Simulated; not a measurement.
**How much do the gradients of LuPO₄ depend on the method?**

Cell: a COD entry (listed for 1273 K), its atoms then relaxed with PBE in this cell.

Space group I4_1/amd:1 (No. 141); a = 6.8295, c = 5.9981 Å.

| site | Wyckoff | site symmetry | x | y | z |
| --- | --- | --- | --- | --- | --- |
| Lu | 4a | -4m2 | 0.0000 | 0.5000 | 0.2500 |
| P | 4b | -4m2 | 0.0000 | 0.0000 | 0.5000 |
| O | 16h | .m. | 0.0000 | 0.1768 | 0.3372 |

One atom of each set is listed; the run and its k-mesh use a cell of 12 atoms with edges of 5.68, 5.68, 5.68 Å.

First run. Computed with an electronic-structure code: DFT, PBE, plane waves and PAW, scalar-relativistic, 420 eV cutoff, Γ-centred 5×5×5 k-points, Fermi–Dirac smearing 0.02 eV.

| site | V_zz (10²¹ V/m²) | η |
| --- | --- | --- |
| Lu | -3.98 | 0.00 |
| P | -0.65 | 0.00 |
| O | 9.36 | 0.21 |

Second run. The same atoms and settings, except that the functional is r2SCAN and the cutoff is 500 eV.

**Question.** What does the second run give?

**Answer.** 

```csv
site,V_zz,η,change of V_zz
Lu,-3.37,0.00,+0.61
P,-0.84,0.00,-0.19
O,9.54,0.18,+0.18
```

The largest change of V_zz is on Lu, from -3.98 to -3.37. In per cent, |V_zz| changes by -15 on Lu, +29 on P, +2 on O (all sites that start above 0.5).

Without spin–orbit coupling the gradients at and beside Lu can be off by some per cent, at some sites by more.
For the second run: At this cell the principal stresses reach 5 GPa in size with r2SCAN, which can matter for small gradients. The largest force is 0.5 eV/Å, so the atoms aren't at the calculated equilibrium and relaxing them would move these values.

Cost: of two timed runs behind this (inputs of 12 atoms), the shorter needed 41 s of wall time and the longer 51 s, on one thread of Arm Neoverse V1. Launch command: `dft run input.yaml --threads 1 --pin off --max-ram 2560MiB --backend cpu --events-out ev --progress --plain --runs-dir out`. The hosts were shared, so the times are rough. The program was a development build.
